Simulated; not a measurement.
# What a change of settings does to a run on HgPt

Structure from Materials Project entry mp-623 (possibly hypothetical), not relaxed further.

First run: DFT, PBE, all-electron PAW with datasets made for the crystal, scalar-relativistic.

Command: `dft run input.yaml --threads 1 --pin off --max-ram 2048MiB --backend cpu --events-out ev --progress --plain --runs-dir out` The run took 15 s on 1 thread of Intel(R) Xeon(R) 6975P-C (Granite Rapids), on a shared host.

```yaml
crystal:
  lattice:
    - [3.023661, 0.0, 0.0]
    - [0.0, 3.023661, 0.0]
    - [0.0, 0.0, 3.98766]
  atoms:
    - { symbol: Hg, position: [0.0, 0.0, 0.0] }
    - { symbol: Pt, position: [0.5, 0.5, 0.5] }
kpoints:
  mp_grid: { grid: [12, 12, 9] }
  band_path:
    path:
      - [0.0, 0.0, 0.0]
      - [0.0, 0.5, 0.0]
      - [0.5, 0.5, 0.0]
      - [0.0, 0.0, 0.0]
      - [0.0, 0.0, 0.5]
      - [0.0, 0.5, 0.5]
      - [0.5, 0.5, 0.5]
      - [0.0, 0.0, 0.5]
      - [0.0, 0.5, 0.0]
    npoints: 8
scf:
  occupations: { method: fermi_dirac, width: 0.05 }
hamiltonian:
  xc: pbe
  pseudopotentials: { kind: all_electron, datasets: crystal }
output:
  forces: true
  stress: true
  eigenvalues: true
  efg: { contact_densities: true }
```

Result: converged; pressure -1.35 GPa; no gap on the k mesh; 9 SCF iterations.

Spin–orbit coupling is left out, though it moves levels of the heavy atoms by tenths of an eV or more.

The input is then changed:

```diff
@@ -23,7 +23,9 @@
 scf:
   occupations: { method: fermi_dirac, width: 0.05 }
+  convergence: { dr2_threshold: 1.0e-11 }
 hamiltonian:
   xc: pbe
   pseudopotentials: { kind: all_electron, datasets: crystal }
+  hubbard: { sites: [{ species: Pt, l: d, u_eff: 3.0 }], double_counting: fll }
 output:
   forces: true
@@ -31,3 +33,5 @@
   eigenvalues: true
   efg: { contact_densities: true }
+magnetization:
+  spin_polarized: true
```

Q: What does the second run give?

A: It was refused before any iteration. The program says:
```
Error: 2 input errors — fix all and re-run
  2. hamiltonian.pseudopotentials.datasets: crystal with hamiltonian.hubbard without hamiltonian.hubbard.projectors: augmentation-sphere — beside datasets made for the crystal a Hubbard term projects on shells inside the augmentation spheres: set hamiltonian.hubbard.projectors: augmentation-sphere, with a U that was fitted under it, at the same cutoff radius
```
